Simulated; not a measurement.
## SiO2 (P6_422), random displacements

These are results of DFT r2SCAN, scalar-relativistic, plane waves, PAW, not measurements. The runs took a 500 eV cutoff, a Γ-centred 6×6×4 mesh and Gaussian smearing (0.05 eV). No spin polarisation. Energies are free energies at this smearing, counted from the undisturbed cell; pressure is positive in compression.

Reference structure (relaxed at this level; this form isn't the usual structure):

```yaml
crystal:
  lattice:
    - [5.05968, 0.00000, 0.00000]
    - [-2.52984, 4.38181, 0.00000]
    - [0.00000, 0.00000, 5.54109]
  atoms:
    - { symbol: Si, position: [0.00000, 0.50000, 0.33333] }
    - { symbol: Si, position: [0.50000, 0.50000, 0.66667] }
    - { symbol: Si, position: [0.50000, 0.00000, 0.00000] }
    - { symbol: O, position: [0.58350, 0.79175, 0.83333] }
    - { symbol: O, position: [0.79175, 0.58350, 0.50000] }
    - { symbol: O, position: [0.79175, 0.20825, 0.16667] }
    - { symbol: O, position: [0.41650, 0.20825, 0.83333] }
    - { symbol: O, position: [0.20825, 0.41650, 0.50000] }
    - { symbol: O, position: [0.20825, 0.79175, 0.16667] }
```

The atoms are displaced (Å, in the unstrained cell):

| atom | ux | uy | uz |
| --- | --- | --- | --- |
| Si1 | 0.259 | -0.156 | -0.387 |
| Si2 | 0.008 | -0.057 | -0.151 |
| Si3 | -0.335 | 0.007 | 0.261 |
| O4 | 0.132 | -0.226 | 0.250 |
| O5 | 0.062 | -0.025 | -0.048 |
| O6 | 0.131 | -0.087 | -0.541 |
| O7 | -0.200 | 0.236 | -0.027 |
| O8 | -0.134 | 0.274 | 0.133 |
| O9 | 0.075 | 0.034 | 0.509 |

Strain (Voigt, engineering shear): (0.0663, -0.0051, -0.0173, -0.0761, 0.0177, -0.0557).

Problem. What are the energy change, the stress and the forces?

Solution. ΔE = 1205.2 meV/atom; stress (xx, yy, zz, yz, xz, xy; compression positive) (-18.79, 28.10, -9.34, -6.11, 4.55, 6.56) GPa; gap on the mesh 1.10 eV.
```tsv
atom	Fx (eV/Å)	Fy	Fz
Si1	-2.80	-6.24	7.68
Si2	0.60	5.77	-2.01
Si3	4.13	1.51	-7.67
O4	-3.79	2.37	0.15
O5	-1.11	-2.34	-1.51
O6	-0.70	2.93	2.48
O7	3.01	-11.29	7.88
O8	0.13	-2.47	-3.27
O9	0.54	9.76	-3.72
```

Cost: 1 run of about 0.73 core-minutes, on Intel Xeon 6975P-C (Granite Rapids) (shared hosts).